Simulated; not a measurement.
Input for the program (plane-wave DFT, PAW):

```yaml
crystal:
  lattice:
    - [3.2520787704, 0.004098357, -0.0162633212]
    - [0.004098357, 3.2425484642, 0.0027972913]
    - [-0.0162633212, 0.0027972913, 3.2492814792]
  atoms:
    - { symbol: Zr, position: [0.4809694468, 0.4817718659, 0.4841668257] }
    - { symbol: Cu, position: [0.0190305532, 0.0182281341, 0.0158331743] }
basis:
  ecutwfc: 420
kpoints:
  mp_grid: { grid: [12, 12, 12] }
hamiltonian:
  xc: pbesol
scf:
  occupations: { method: gaussian, width: 0.1 }
output:
  forces: true
  stress: true
  eigenvalues: true
```

Run as
```bash
dft run input.yaml --threads 1 --pin off --max-ram 1331MiB --backend cpu --events-out ev --progress --plain --runs-dir out
```

Method: DFT PBEsol, scalar-relativistic, plane waves, PAW.

From the run's log, abridged (final results; tables in files aren't shown):

```
SCF 1 converged in 6 iterations: F = -10717.570346 eV  dr2 = 5.16e-9
SCF converged after 6 iterations
Free energy (F): -10717.570346 eV
Harris-Foulkes:  -10717.570346 eV  (|F-HF|=4.52e-9)
Internal energy: -10717.553901 eV  (E = F + TS)
E sigma→0 (E₀):  -10717.562124 eV
Entropy (-TS):   -0.016444 eV (-8.222 meV/atom)
Fermi energy:    15.203085 eV
--- Per-component energies (eV) ---
  E_band       = -476.742923
  E_kinetic    = 633.530004
  E_local      = -5388.975223  (includes V_loc(G=0)·N_el)
  E_nonlocal   = 468.486705
  E_hartree    = 2320.331879
  E_xc         = -250.057392
  E_vxc        = -306.482128  (∫ρ·V_xc dr)
  E_paw        = -4522.542292  (= ΣΔE_a)
  E_vpaw       = -523.969119  (= ΣTr[D̂ρ^β])
  E_aug_tail   = 0.000259  (compensation charges beyond the density's cutoff)
  E_ewald      = -3978.699764
  E_core_change = 0.371923  (= ΣΔE_core)
  E_smearing   = -0.016444  (= −TS)
--- Forces (eV/Å), atoms counted from 1 ---
  atom   1  Zr     0.42288134     0.39222706     0.36321108
  atom   2  Cu    -0.42290851    -0.39226431    -0.36324530
--- Stress (GPa, compression-positive) ---
       -1.405827       0.700149       1.172524
        0.700149      -1.290574       0.612644
        1.172524       0.612644      -1.356905
  P = ⅓ Tr σ = -1.3511 GPa (-13.511 kbar)
--- Band table (eV; the first three rows and the last of 868) ---
  k-point 0: bands = ["-97.4582", "-54.9830", "-54.9634", "-54.9566", "-33.4615", "-11.3222", "-11.3006", "-11.2994", "7.9558", "11.0312", "11.0439", "12.0929", "12.1506", "12.1800", "15.0648", "15.0860", "19.1959", "19.2032", "19.2272", "22.1906"]
  k-point 1: bands = ["-97.4582", "-54.9831", "-54.9634", "-54.9567", "-33.4586", "-11.3480", "-11.3061", "-11.2971", "8.0862", "11.0778", "11.0848", "12.0921", "12.1473", "12.1818", "15.0413", "15.1150", "18.8260", "18.8483", "19.2106", "21.7225"]
  k-point 2: bands = ["-97.4581", "-54.9833", "-54.9635", "-54.9568", "-33.4509", "-11.4393", "-11.3007", "-11.2895", "8.4645", "11.1745", "11.2261", "12.0885", "12.1361", "12.1914", "14.9744", "15.1419", "18.0943", "18.1305", "19.2014", "20.8356"]
  k-point 867: bands = ["-97.4579", "-54.9851", "-54.9655", "-54.9588", "-33.3385", "-11.6812", "-11.6663", "-11.6612", "11.8310", "11.8341", "11.8380", "12.5849", "12.5913", "12.7645", "12.7827", "12.8076", "17.7994", "20.6247", "20.6501", "22.1801"]
```

Self-consistency was reached.

The PBEsol single point behind this (2 atoms in its input) took 35 s (wall time) on one thread (processor not recorded). The program was a development build.
